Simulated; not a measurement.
**Two inputs for VOF3**

This input was run with an electronic-structure code:

```yaml
crystal:
  lattice:
    - [4.602134, 0.0, 0.0]
    - [0.0, 4.827354, 0.0]
    - [-4.460784, 0.0, 12.04062]
  atoms:
    - { symbol: V, position: [0.707856, 0.199908, 0.181229] }
    - { symbol: V, position: [0.292144, 0.699908, 0.318771] }
    - { symbol: V, position: [0.707856, 0.300092, 0.681229] }
    - { symbol: V, position: [0.292144, 0.800092, 0.818771] }
    - { symbol: O, position: [0.037836, 0.448778, 0.30327] }
    - { symbol: O, position: [0.962164, 0.948778, 0.19673] }
    - { symbol: O, position: [0.037836, 0.051222, 0.80327] }
    - { symbol: O, position: [0.962164, 0.551222, 0.69673] }
    - { symbol: F, position: [0.202691, 0.928401, 0.410733] }
    - { symbol: F, position: [0.797309, 0.428401, 0.089267] }
    - { symbol: F, position: [0.633979, 0.918925, 0.920429] }
    - { symbol: F, position: [0.433699, 0.908468, 0.705064] }
    - { symbol: F, position: [0.566301, 0.408468, 0.794936] }
    - { symbol: F, position: [0.366021, 0.418925, 0.579571] }
    - { symbol: F, position: [0.633979, 0.581075, 0.420429] }
    - { symbol: F, position: [0.433699, 0.591532, 0.205064] }
    - { symbol: F, position: [0.566301, 0.091532, 0.294936] }
    - { symbol: F, position: [0.366021, 0.081075, 0.079571] }
    - { symbol: F, position: [0.202691, 0.571599, 0.910733] }
    - { symbol: F, position: [0.797309, 0.071599, 0.589267] }
kpoints:
  mp_grid: { grid: [6, 5, 2] }
scf:
  occupations: { method: fermi_dirac, width: 0.02 }
  max_iter: 100
hamiltonian:
  xc: pbe
  pseudopotentials: { kind: paw }
output:
  forces: true
  stress: true
  populations: true
  efg:
    quadrupole_moments_barn: { V: -0.052, O: -0.02558 }
    contact_densities: true
basis:
  ecutrho_ratio: 2
```

It converged. Of its output the block on the nuclei alone is shown, without the SCF iterations, energies, forces and stress (one atom of each set):

```
--- PAW observables at the nuclei: V_zz in 10²¹ V/m², potentials from the cell's mean, atoms counted from 1 ---
  atom   1  V  V_zz =    +5.881378   η = 0.5526   by run symmetry: allowed   C_q = -7.3950 MHz
            electrostatic potential = -2681.446620 V   contact ρ = 66016.279005 e/Å³
  atom   5  O  V_zz =    -2.130337   η = 0.9567   by run symmetry: allowed   C_q = +1.3177 MHz
            electrostatic potential = -616.899435 V   contact ρ = 2160.832913 e/Å³
  atom   9  F  V_zz =    +7.453710   η = 0.4711   by run symmetry: allowed
            electrostatic potential = -734.179062 V   contact ρ = 3130.031079 e/Å³
  atom  11  F  V_zz =    +7.950204   η = 0.3145   by run symmetry: allowed
            electrostatic potential = -733.983797 V   contact ρ = 3130.131779 e/Å³
  atom  12  F  V_zz =    +9.539287   η = 0.3590   by run symmetry: allowed
            electrostatic potential = -734.174966 V   contact ρ = 3128.422901 e/Å³
```

Problem. Can these gradients be trusted, and how do they compare with a run on standard settings?

Solution. No. Against the standard input the change is `basis.ecutrho_ratio`: not typed → 2; `scf.max_iter`: not typed → 100. A site carries the number of its first atom; V_zz in 10²¹ V/m².

```csv
site,atom,V_zz standard,η standard,V_zz here,η here
V,1,5.89,0.55,5.88,0.55
O,5,-2.19,0.94,-2.13,0.96
F9,9,7.90,0.47,7.45,0.47
F11,11,8.43,0.32,7.95,0.31
F12,12,10.14,0.36,9.54,0.36
```

The largest change of V_zz is on F12, from 10.14 to 9.54. In per cent, |V_zz| changes by 0 on V, -3 on O, -6 on F (all sites that start above 0.5). SCF iterations: 11 and 11. New warnings: cutoff below recommended. The changed input holds a density cutoff far too low, so its numbers aren't properties of the crystal.

On the reference run: The largest force is 1.0 eV/Å, so the atoms aren't at the calculated equilibrium and relaxing them would move these values.

Cost: of two timed runs behind this (inputs of 20 atoms), the shorter took 63 s of wall time and the longer 2 min, on one thread of Arm Neoverse V1. Launch command: `dft run input.yaml --threads 1 --pin off --max-ram 2560MiB --backend cpu --events-out ev --progress --plain --runs-dir out`. The hosts were shared, and the program was a development build.
